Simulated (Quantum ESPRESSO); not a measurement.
The system is PbO (Litharge).

```
CELL_PARAMETERS angstrom
3.99000 0.00000 0.00000
0.00000 3.99000 0.00000
0.00000 0.00000 5.01000
ATOMIC_POSITIONS crystal
Pb 0.50000 0.00000 0.76000
Pb 0.00000 0.50000 0.24000
O 0.50000 0.50000 0.00000
O 0.00000 0.00000 0.00000
```

Base run:

- Program: Quantum ESPRESSO 7.5
- Functional: PBE
- Potentials or basis: PseudoDojo 0.4.1 SR PBE standard
- Cutoff: 1143 eV
- Density cutoff: 4572 eV
- k mesh: 7 × 7 × 6
- Occupations: fermi-dirac, width 0.05 eV
- Spin: no spin polarisation

Its results: band gap on the k mesh 1.40 eV, indirect (least direct gap 2.36 eV); pressure 3.5 GPa; largest force 0.067 eV/Å.

**Question.** The run is repeated on the same cell with these changes: functional from PBE to PBEsol; potentials or basis from PseudoDojo 0.4.1 SR PBE standard to PseudoDojo 0.4.1 SR PBEsol standard. What comes out?

**Answer.** Band gap on the k mesh 1.35 eV, indirect (least direct gap 2.28 eV); pressure -0.4 GPa; largest force 0.242 eV/Å.

Caveats: spin-orbit coupling is left out, which as a rule narrows the gap of such compounds by several tenths of an eV; the mesh misses the band edges, which the band path finds closer together.

Not every run made on this cell is shown here.

Wall time of the runs with 4 atoms in the input: PBEsol band structure, 2.8 min on one thread of Intel Xeon Platinum 8559C (Emerald Rapids); PBE band structure, 6 min on one thread of Arm Neoverse N1. Each time covers all that its run computed. The hosts were shared with other jobs, which can slow a run.
